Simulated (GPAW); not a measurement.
NdN:

```
Nd N
1.0
     0.00000    2.56600    2.56600
     2.56600    0.00000    2.56600
     2.56600    2.56600    0.00000
Nd N
1 1
Direct
  0.50000 0.50000 0.50000
  0.00000 0.00000 0.00000
```

```yaml
Program: GPAW 26.7.0
Task: relaxation of cell and atoms
Functional: PBE
Dispersion: D3(BJ)+ATM
Potentials_or_basis: GPAW PAW data sets (gpaw-data 1.2.1)
Cutoff: 800 eV
Basis: pw
k_mesh: 8 × 8 × 8
Occupations: fermi-dirac, width 0.05 eV
Spin: collinear spin, ferromagnetic start
Starting_moments: "[3.0, 0.0] μB"
```

At the start: pressure -8.9 GPa; volume 16.90 Å³/atom.

Question: Where does the relaxation end?

Answer: Over 4 steps the energy falls by 35.7 meV/atom and the volume is 15.68 Å³/atom (-7.2 %); space group Fm-3m (No. 225, to 0.05 Å); moment 2.99 μB per cell.

The path:
```csv
step,energy change (eV),largest force (eV/Å),pressure (GPa),volume (Å³)
1,0.0000,0.0000,-8.89,33.79
2,-0.0327,0.0000,-6.80,33.12
3,-0.0710,0.0000,0.75,31.18
4,-0.0714,0.0000,-0.05,31.36
```

Final structure:
```
Nd N
1.0
     0.00000    2.50290    2.50290
     2.50290    0.00000    2.50290
     2.50290    2.50290    0.00000
Nd N
1 1
Direct
  0.50000 0.50000 0.50000
  0.00000 0.00000 0.00000
```

Caveat: one-centre terms of the f shell are cut off; the magnetic or orbital state may not be the lowest; each step starts from the last one's moments, so a moment once lost doesn't come back; the real-space grid changes only in steps as the cell moves; without U or exact exchange the f levels are misplaced, which can close gaps and shift moments and volumes; pairwise dispersion overbinds metals, which lowers pressure and volume.

The GPAW run behind this (2 atoms in its input) took 3.2 min of wall time on one thread of Arm Neoverse V2. The host was shared with other jobs.
